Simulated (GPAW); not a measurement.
Runs of GPAW 26.7.0 on BaTiO3 (Barioperovskite). It takes space group Amm2 (No. 38, orthorhombic). The conventional cell has a = 3.986 Å, b = 5.674 Å, c = 5.690 Å, α = 90.00°, β = 90.00°, γ = 90.00°. Ba (site symmetry mm2) has 12 O at 2.77 to 2.92 Å as nearest neighbours. Ti (site symmetry mm2) is surrounded by 6 O at 1.93 to 2.09 Å. O (site symmetry m) is surrounded by 2 Ti at 1.93 to 2.09 Å. O (site symmetry mm2) has 2 Ti at 2.00 Å as nearest neighbours. 

| task | level | potentials or basis | spin | U | cell | k mesh | band path | band points | eigensolver | optimizer | fmax | gap on the mesh (eV) | pressure (GPa) | largest force (eV/Å) |
| --- | --- | --- | --- | --- | --- | --- | --- | --- | --- | --- | --- | --- | --- | --- |
| band structure | PBE+U | GPAW PAW data sets (gpaw-data 1.2.1), pw | off | Ti d U = 7 eV | as given | 4 × 4 × 4 | GXSRAZGYX1A1TY,ZT | 80 | - | - | - | 2.92 | 6.9 | 0.74 |
| relaxation of cell and atoms | BLYP+D4 | PAW data sets generated in the run's folder for this functional, pw | off | - | relaxed | 4 × 4 × 4 | - | - | davidson | BFGS | 0.02 eV/Å | 2.42 | 0.0 | 0.01 |
| single point | PBE | GPAW PAW data sets (gpaw-data 1.2.1), pw | off | - | as given | 7 × 7 × 7 | - | - | - | - | - | (a) | 3.6 | 0.25 |
| band structure | WC | PAW data sets generated in the run's folder for this functional, pw | SOC, no magnetisation | - | as given | 4 × 4 × 4 | GXSRAZGYX1A1TY,ZT | 100 | - | - | - | (b) | -2.4 | 0.28 |

Alike in all rows: cutoff (eV) 800; smearing fermi-dirac 0.05 eV.

Q: Estimate the missing entries.

A: (a) 1.96; (b) 1.83.

Caveats: spin-orbit coupling is left out, which moves the levels of the heavy elements (some runs); the real-space grid changes only in steps as the cell moves (some runs); an odd mesh through Γ misses points on the zone boundary, where band edges often lie (some runs); spin-orbit coupling was added after a scalar SCF, so levels and gaps hold it while energy, forces, pressure and moments don't (some runs); this program's spin-orbit splittings come out too wide for heavy elements (some runs).

A k mesh can miss the band edges, and rows without SOC leave out spin-orbit coupling on Ba.

Wall time of the runs with 5 atoms in the input: PBE+U band structure, 2.6 min; WC band structure, 2.8 min; PBE single point, 2.9 min; BLYP+D4 cell relaxation, 8.9 min. They ran on one thread of Arm Neoverse V2 or Intel Xeon Platinum 8175M (Skylake/Cascade Lake). Each time covers all that its run computed. The hosts were shared with other jobs.
